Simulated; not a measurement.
NaYbSe2:

```
Yb Se Na
1.0
     2.02840    1.17110    6.92400
    -2.02840    1.17110    6.92400
     0.00000   -2.34219    6.92400
Yb Se Na
1 2 1
Cartesian
  0.0000 0.0000 10.3860
  0.0000 0.0000 15.7373
  0.0000 0.0000 5.0347
  0.0000 0.0000 0.0000
```

- Program: an electronic-structure code
- Task: relaxation of cell and atoms
- Functional: revPBE
- Dispersion: D3(BJ)
- Potentials or basis: built-in PAW
- Cutoff: 420 eV (not typed: the program's choice for these potentials)
- k mesh: 8 × 8 × 8
- Occupations: fermi-dirac, width 0.05 eV
- Spin: collinear spin, ferromagnetic start
- Starting moments: [1.0, 0.0, 0.0, 0.0] μB

At the start: volume 24.67 Å³/atom.

Question: Where does the relaxation end?

Answer: It ends after 5 steps and the volume is 23.88 Å³/atom (-3.2 %); space group R-3m (No. 166, to 0.05 Å); moment 0.58 μB per cell.

The path:
```tsv
step	energy change (eV)	largest force (eV/Å)	volume (Å³)
1	0.0000	0.2929	98.69
2	-0.0178	0.1868	96.95
3	-0.0262	0.0219	96.13
4	-0.0272	0.0054	95.50
5	-0.0270	0.0054	95.50
```

Final structure:
```xyz
4
Lattice="2.0194 1.1659 6.7604 -2.0194 1.1659 6.7604 0.0000 -2.3318 6.7604" Properties=species:S:1:pos:R:3 pbc="T T T"
Yb    0.0000    0.0000   10.1406
Se    0.0000    0.0000   15.3031
Se    0.0000    0.0000    4.9780
Na    0.0000    0.0000    0.0000
```

Caveat: the plane-wave basis is chosen anew once the cell has moved, so the energies of steps on either side of that aren't comparable; without U or exact exchange the f levels are misplaced, which can close gaps and shift moments and volumes; the PAW data sets come from PBE, with cores solved anew for the run's functional, which leaves a small shift of forces and pressure.

The revPBE+D3(BJ) cell relaxation behind this (4 atoms in its input) needed 3.3 min (wall time) on 2 threads of Arm Neoverse N1, with a peak memory of 0.66 GiB. Command: `dft run input.yaml --threads 2 --pin off --max-ram 5632MiB --backend cpu --events-out ev --progress --plain --runs-dir out`. The host was shared with other jobs. The program was a development build.
